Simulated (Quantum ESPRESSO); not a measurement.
## NdN under changes of volume

One of the cells (16.895 Å³/atom); the others are scaled copies at fixed shape and fractional positions:

```
Nd N
1.0
     0.00000    2.56600    2.56600
     2.56600    0.00000    2.56600
     2.56600    2.56600    0.00000
Nd N
1 1
Direct
  0.50000 0.50000 0.50000
  0.00000 0.00000 0.00000
```

| Quantity | Value |
| --- | --- |
| Program | Quantum ESPRESSO 7.5 |
| Functional | rev-vdW-DF2 |
| Potentials or basis | SSSP 1.3 efficiency PBE |
| Cutoff | 816 eV |
| Density cutoff | 6531 eV |
| k mesh | 8 × 8 × 8 |
| Occupations | fermi-dirac, width 0.05 eV |
| Spin | collinear spin, ferromagnetic start |
| Starting moments | [3.0, 0.0] μB |

```csv
volume (Å³/atom),energy over the lowest point (meV/atom),pressure (GPa),moment (μB per cell)
15.882,4.88,3.1,2.97
16.220,0.00,0.3,2.98
16.558,0.84,-2.2,2.98
16.895,6.77,-4.5,2.99
17.233,17.41,-6.5,2.99
17.571,?,?,?
17.909,51.05,-10.1,3.00
```

What does the run at 17.571 Å³/atom give?

Energy over the lowest point 32.29 meV/atom; pressure -8.4 GPa; moment 2.99 μB per cell.

Worked out: A Birch-Murnaghan fit of order 3 (a polynomial in V^(-2/3)) to the other rows has its minimum at 16.34 Å³/atom with B0 = V·E''(V) = 126 GPa and B' = 3.7. It gives 32.30 meV/atom at 17.571 Å³/atom, against the run's 32.29, and -dE/dV = -8.0 GPa, against -8.4. A straight line through the other rows of the moment, of slope 0.014 μB per Å³/atom, gives 3.00 μB, against the run's 2.99.

Energies are extrapolated to zero smearing.

Caveats: the potentials were made for another functional, which shifts forces and pressure; the magnetic or orbital state may not be the lowest; without U or exact exchange the f levels are misplaced, which can close gaps and shift moments and volumes.

Timing: 7 timed runs behind this (rev-vdW-DF2 single point; inputs of 2 atoms) took 3.3 to 4.2 min of wall time each (median 3.6 min), on one thread of Arm Neoverse V1. Launch command: `OMP_NUM_THREADS=1 pw.x -in pw.in > pw.out`. The hosts were shared, so the times are rough.
